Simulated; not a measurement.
# CdO2 (P-3m1): further runs

The runs below take CdO2 through relaxation of cell and atoms, with PBEsol+D4, RPBE+D3(BJ).

Program: an electronic-structure code. These are calculated values, not measurements. Logs are shortened: lines on timing, memory, paths and dates and some standing lists are left out, and cuts for length are marked.

### Step 1. The crystal as given

It takes space group P-3m1 (No. 164, trigonal). The conventional cell has a = 3.476 Å, b = 3.476 Å, c = 4.148 Å, α = 90.00°, β = 90.00°, γ = 120.00°. Cd (site symmetry -3m) has 6 O at 2.25 Å as nearest neighbours. O (site symmetry 3m) is surrounded by 3 Cd at 2.25 Å.

The cell comes from a database or a generator and needn't be the stable form of this composition.

### Step 2. Relaxation of cell and atoms, PBEsol+D4

input.yaml

```yaml
crystal:
  lattice:
    - [3.4762295762, 0.0, 0.0]
    - [-1.7381147881, 3.0105031223, 0.0]
    - [0.0, 0.0, 4.148076]
  atoms:
    - { symbol: Cd, position: [0.0, 0.0, 0.0] }
    - { symbol: O, position: [0.3333333333, 0.6666666667, 0.244219] }
    - { symbol: O, position: [0.6666666667, 0.3333333333, 0.755781] }
hamiltonian:
  xc: pbesol
  pseudopotentials: { kind: paw }
  dispersion: d4
kpoints:
  mp_grid: { grid: [9, 9, 7] }
scf:
  occupations: { method: fermi_dirac, width: 0.05 }
output:
  forces: true
  stress: true
  eigenvalues: true
relax:
  f_tol: 0.01
  max_steps: 40
  cell: { stress_tol: 0.05 }
```

Potentials or basis: built-in PAW.

Started as:

```sh
$ dft run input.yaml --threads 2 --pin off --max-ram 5632MiB --backend cpu --events-out ev --progress --plain --runs-dir out
```

What it wrote:

```text
Warning: RAYON_NUM_THREADS=2 ignored (pool sized by the plan → 2); use --threads N
Engine: dft, aarch64-unknown-linux-gnu
Pseudopotentials: kind: paw
Pseudopotential: Cd, paw, valence charge 20, recommended cutoff 420 eV (normal), Cd.paw
Pseudopotential: O, paw, valence charge 6, recommended cutoff 420 eV (normal), O.paw
Functional definition: PBEsol
  exchange = pbesol_x
  correlation = pbesol_c
Crystal: 3 atoms, lattice volume = 43.410 Å³
Basis set: ecut = 420 eV, 823 PW (Γ), exchange–correlation on 48×48×60 points (8 copies of the dense FFT grid, shifted against one another)
Bands: 20, of which v1, the nominal top of the filled ones, is band 16 counted from 1 (15 counted from 0)
Symmetry: 12 space group operations
Space group: P-3m1 (ITA 164), of the structure as read, at distance tolerance 3.5e-5 Å
k-points: 69 of 567
Non-local potential: Cd, projectors of the file, l = 0: 3, l = 1: 2, l = 2: 2, l = 3: 1
Non-local potential: O, projectors of the file, l = 0: 2, l = 1: 2, l = 2: 1
PAW form: soft (Blöchl's): semilocal exchange-correlation on the pseudo side does not see the compensation charge
PAW frozen core: Cd, regenerated for the run's functional, and the local potential with it (the file was generated under x = pbe(κ = 0.804, μ = 0.2195149727645171), c = pbe(β = 0.06672455060314922))
PAW frozen core: O, regenerated for the run's functional, and the local potential with it (the file was generated under x = pbe(κ = 0.804, μ = 0.2195149727645171), c = pbe(β = 0.06672455060314922))
PAW one-centre angular grid: Cd, 590 points (default); XC on 64 Gauss nodes
PAW one-centre angular grid: O, 110 points (default); XC on 64 Gauss nodes
Initial density: superposition of atomic densities (neutral atoms: chi_scale 0, normalization atom), corrected by the library's trained network
Initial wavefunctions: pseudopotential atomic-orbital guess
Functional: x = pbesol(κ = 0.804, μ = 0.12345679012345678), c = pbesol(β = 0.046)
SCF iter   1: F=—  HF=-9300.696406 eV  |F-HF|=—  |Δ(HF+E_count)|=         —  Δρ=1.38e-2  dr2=5.15e-2  ethr=1.77e-3  ⟨swp⟩=5.9  Hψ=5935  notcnv=0
preconditioner: auto → LDOS  [metal: Δε(μ)=0.007 eV  Ē_g=12.814 eV  σ=0.050 eV  W_gap=0.04  n_scr=20 (ndim 8)  ℏωp=27.6 eV  f_vac=0.105  D(μ)=4.58/eV (n_scr^D=58)  β→1.0]
SCF iter   2: F=—  HF=-9300.683315 eV  |F-HF|=—  |Δ(HF+E_count)|=   1.31e-2  Δρ=8.48e-3  dr2=1.25e-2  ethr=1.61e-4  ⟨swp⟩=2.1  Hψ=3029  notcnv=0
SCF iter   3: F=—  HF=-9300.681086 eV  |F-HF|=—  |Δ(HF+E_count)|=   2.23e-3  Δρ=2.17e-3  dr2=1.64e-3  ethr=3.92e-5  ⟨swp⟩=2.1  Hψ=2484  notcnv=0
SCF iter   4: F=—  HF=-9300.680917 eV  |F-HF|=—  |Δ(HF+E_count)|=   1.70e-4  Δρ=1.08e-3  dr2=4.80e-4  ethr=5.13e-6  ⟨swp⟩=1.8  Hψ=1766  notcnv=0
SCF iter   5: F=—  HF=-9300.680846 eV  |F-HF|=—  |Δ(HF+E_count)|=   7.08e-5  Δρ=5.10e-4  dr2=1.14e-4  ethr=1.50e-6  ⟨swp⟩=1.7  Hψ=1507  notcnv=0
SCF iter   6: F=—  HF=-9300.680816 eV  |F-HF|=—  |Δ(HF+E_count)|=   2.98e-5  Δρ=1.45e-4  dr2=1.18e-5  ethr=3.55e-7  ⟨swp⟩=2.0  Hψ=1727  notcnv=0
SCF iter   7: F=—  HF=-9300.680808 eV  |F-HF|=—  |Δ(HF+E_count)|=   8.33e-6  Δρ=2.70e-5  dr2=2.46e-7  ethr=3.68e-8  ⟨swp⟩=2.0  Hψ=1706  notcnv=0
SCF iter   8: F=-9300.680808 eV  HF=-9300.680808 eV  |F-HF|=3.75e-9  |Δ(HF+E_count)|=   9.95e-8  Δρ=5.93e-6  dr2=9.06e-9  ethr=3.13e-10  ⟨swp⟩=5.0  Hψ=5777  notcnv=0
[... 124 lines left out ...]
relax step  10: F+E_penalty+E_count = -9301.07507076 eV  Δ(F+E_penalty+E_count) = +1.121e-3 eV  max|allowed force component| = 3.098e-4 eV/Å  Δτ_max = 0.0000 Å  P = -0.021 GPa  Ω = 34.381 Å³  stress off target by 3.19e-2 GPa  SCF on the basis re-selected at this cell (its energy is not comparable with the rows above)  (8 SCF iters)
basis re-selected at this cell: Δ(F+E_penalty+E_count) = +1.121e-3 eV, ΔP = -0.039 GPa vs the last step (what re-selecting the basis moved, of the pressure what is left beyond the Pulay correction that the steps carried, after the strain that the cell walked since its last selection, with what the two solves' SCF thresholds leave and, on support functions, any second-order correction that the steps lacked; it is no measure of the basis error at this ecutwfc). This SCF's stress stands 3.19e-2 GPa from its target on what of the cell is left free (relax.cell.stress_tol is 5.00e-2 GPa) and its largest allowed force component is 3.10e-4 eV/Å (relax.f_tol is 1.00e-2 eV/Å): within both
SCF converged after 8 iterations
Free energy (F): -9301.075071 eV
Harris-Foulkes:  -9301.075071 eV  (|F-HF|=0.00e0)
Internal energy: -9301.053765 eV  (E = F + TS)
E sigma→0 (E₀):  -9301.064418 eV
Entropy (-TS):   -0.021306 eV (-7.102 meV/atom)
Fermi energy:    10.165328 eV
--- Per-component energies (eV) ---
  E_band       = -406.906445
  E_kinetic    = 846.009161
  E_local      = -3557.467754  (includes V_loc(G=0)·N_el)
  E_nonlocal   = 134.863221
  E_hartree    = 1590.516578
  E_xc         = -318.860886
  E_vxc        = -404.999825  (∫ρ·V_xc dr)
  E_paw        = -4315.255603  (= ΣΔE_a)
  E_vpaw       = -606.348912  (= ΣTr[D̂ρ^β])
  E_aug_tail   = 0.004508  (compensation charges beyond the density's cutoff)
  E_ewald      = -3680.857529
  E_disp       = -0.417997  (pairwise vdW)
  E_core_change = 0.412536  (= ΣΔE_core)
  E_smearing   = -0.021306  (= −TS)
  E_closure    = 0.000000  (closes the sum)
  Σ components = -9301.075071   (vs F -9301.075071, Δ=0.00e0)
--- Forces (eV/Å), atoms counted from 1 ---
  atom   1  Cd    -0.00000000    -0.00000000     0.00000000
  atom   2  O      0.00000000     0.00000000     0.00030978
  atom   3  O     -0.00000000     0.00000000    -0.00030978
  max |Σ_I F_I| component: 4.63e-18 eV/Å
--- Stress (GPa, compression-positive) ---
       -0.015584       0.000000       0.000000
        0.000000      -0.015584       0.000000
       -0.000000       0.000000      -0.031866
  P = ⅓ Tr σ = -0.0210 GPa (-0.210 kbar)
--- Band table (eV; the first three rows and the last of 69) ---
  k-point 0: bands = ["-90.5567", "-51.6482", "-51.6466", "-51.6466", "-8.2145", "-5.6372", "2.2673", "2.2673", "2.4992", "3.5910", "3.5910", "7.5863", "8.9631", "8.9631", "9.6352", "9.6352", "10.1114", "13.6292", "19.1259", "24.1011"]
  k-point 1: bands = ["-90.5567", "-51.6488", "-51.6466", "-51.6466", "-8.1020", "-5.7833", "2.2837", "2.2837", "2.6276", "3.5705", "3.5705", "7.5471", "8.7313", "8.7313", "9.6428", "9.8934", "9.8934", "14.1652", "19.1523", "24.1394"]
  k-point 2: bands = ["-90.5567", "-51.6500", "-51.6465", "-51.6465", "-7.7806", "-6.1789", "2.3196", "2.3196", "2.9407", "3.5283", "3.5283", "7.5002", "8.4133", "8.4133", "8.7549", "10.2729", "10.2729", "15.3005", "18.8476", "24.2827"]
  k-point 68: bands = ["-90.5559", "-51.6557", "-51.6557", "-51.6493", "-6.7305", "-6.7305", "2.8556", "2.8556", "3.6502", "3.6502", "3.7169", "6.2218", "6.7219", "6.7219", "7.2053", "10.7207", "10.7207", "18.7738", "19.6876", "22.1003"]
--- Relaxed structure (8 steps of the walk, 8 accepted, 2 SCFs on fresh bases) ---
  F+E_penalty+E_count = -9301.07507076 eV   max|allowed force component| = 3.098e-4 eV/Å   (the final SCF, on the basis selected at the relaxed cell)
  cell:  # Å, volume = 34.3810 Å³
    - [3.341712224808409, 1.5279307889821351e-33, -4.67376828746789e-17]
    - [-1.6708561124042045, 2.8940076788210973, 2.3368841437339446e-17]
    - [-5.577061479421691e-17, -1.5911842991546625e-33, 3.555085786995309]
  atoms:
    - { symbol: Cd, position: [-1.7091401832272346e-34, -1.457178501603793e-34, 1.1151987739066224e-18] }
    - { symbol: O, position: [0.3333333333333333, 0.6666666666666666, 0.2840330370621091] }
    - { symbol: O, position: [0.6666666666666666, 0.3333333333333333, 0.7159669629378912] }
```

It took 19 s on 2 threads of Arm Neoverse V1, shared host; peak memory 0.37 GiB.

Results:

* Free energy: -9301.0751 eV
* Relaxed volume: 11.46 Å³/atom
* Relaxed cell: a = 3.342 Å, b = 3.342 Å, c = 3.555 Å, α = 90.00°, β = 90.00°, γ = 120.00°
* Space group after relaxing (to 0.05 Å): P-3m1 (No. 164)
* Energy gained by relaxing: 131.4 meV/atom
* Ionic steps: 10
* Pressure after relaxing: 0.0 GPa
* Band gap on the k mesh: none (metal or under the smearing width)

Step by step:
| step | energy change (eV) | largest force (eV/Å) | volume (Å³) |
| --- | --- | --- | --- |
| 1 | 0.0000 | 0.3201 | 43.41 |
| 2 | -0.2688 | 0.0797 | 38.70 |
| 3 | -0.3779 | 0.1502 | 35.66 |
| 4 | -0.4035 | 0.0793 | 33.90 |
| 5 | -0.4055 | 0.0500 | 34.61 |
| 6 | -0.4060 | 0.0086 | 34.60 |
| 7 | -0.4059 | 0.0007 | 34.61 |
| 8 | -0.3938 | 0.0015 | 34.61 |
| 9 | -0.3954 | 0.0003 | 34.38 |
| 10 | -0.3943 | 0.0003 | 34.38 |

Final structure:
```
Cd O
1.0
     3.34171    0.00000    0.00000
    -1.67086    2.89401    0.00000
     0.00000    0.00000    3.55509
Cd O
1 2
Direct
  0.00000 0.00000 0.00000
  0.33333 0.66667 0.28403
  0.66667 0.33333 0.71597
```

Levels at points of the mesh, in eV from the Fermi level:
```
           k point  band 14  band 15  band 16  band 17  band 18  band 19
(0.00, 0.00, 0.00)    -1.20    -0.53    -0.53    -0.05     3.46     8.96
```

Caveat: the volume moved by over 15 %; the plane-wave basis is chosen anew once the cell has moved, so the energies of steps on either side of that aren't comparable; the pressure holds a Pulay correction of +0.8 GPa for the finite cutoff; pairwise dispersion overbinds metals, which lowers pressure and volume; the PAW data sets come from PBE, with cores solved anew for the run's functional, which leaves a small shift of forces and pressure.

### Step 3. Relaxation of cell and atoms, RPBE+D3(BJ)

Changes to input.yaml since step 2:

```diff
@@ -10,5 +10,5 @@
 hamiltonian:
-  xc: pbesol
+  xc: rpbe
   pseudopotentials: { kind: paw }
-  dispersion: d4
+  dispersion: d3bj
 kpoints:
@@ -21,2 +21,6 @@
   eigenvalues: true
+  write_density: true
+  write_potential: true
+  elf: true
+  volumetric_format: npy
 relax:
```

Potentials or basis: built-in PAW.

Started as:

```sh
$ dft run input.yaml --threads 2 --pin off --max-ram 5632MiB --backend cpu --events-out ev --progress --plain --runs-dir out
```

Wall time 21 s (2 threads of Arm Neoverse V1, shared host); peak memory 0.37 GiB.

The run converged. Its results:

```yaml
Free_energy: -9398.1898 eV
Relaxed_volume: 11.26 Å³/atom
Relaxed_cell: a = 3.344 Å, b = 3.344 Å, c = 3.488 Å, α = 90.00°, β = 90.00°, γ = 120.00°
Space_group_after_relaxing_to_0.05_Å: P-3m1 (No. 164)
Energy_gained_by_relaxing: 144.4 meV/atom
Ionic_steps: 12
Pressure_after_relaxing: 0.0 GPa
Band_gap_on_the_k_mesh: none (metal or under the smearing width)
```

The path:
```
step  energy change (eV)  largest force (eV/Å)  volume (Å³)
   1              0.0000                0.0234        43.41
   2             -0.2876                0.1759        38.35
   3             -0.4083                0.0659        35.20
   4             -0.4349                0.1170        33.38
   5             -0.4424                0.0606        34.06
   6             -0.4429                0.0284        34.02
   7             -0.4432                0.0002        33.97
   8             -0.4328                0.0003        33.97
   9             -0.4339                0.0010        33.78
  10             -0.4332                0.0010        33.78
  11             -0.4333                0.0001        33.77
  12             -0.4332                0.0001        33.77
```

Final structure:
```
CELL_PARAMETERS angstrom
3.34376 0.00000 0.00000
-1.67188 2.89578 0.00000
0.00000 0.00000 3.48775
ATOMIC_POSITIONS crystal
Cd 0.00000 0.00000 0.00000
O 0.33333 0.66667 0.29462
O 0.66667 0.33333 0.70538
```

Levels at points of the mesh, in eV from the Fermi level:
```
           k point  band 12  band 13  band 14  band 15  band 16  band 17  band 18  band 19  band 20
(0.00, 0.00, 0.00)    -2.57    -1.14    -1.14    -0.70    -0.70    -0.14     3.60     9.57    14.22
```

Caveat: the volume moved by over 15 %; the plane-wave basis is chosen anew once the cell has moved, so the energies of steps on either side of that aren't comparable; the pressure holds a Pulay correction of +0.7 GPa for the finite cutoff; pairwise dispersion overbinds metals, which lowers pressure and volume; the PAW data sets come from PBE, with cores solved anew for the run's functional, which leaves a small shift of forces and pressure.
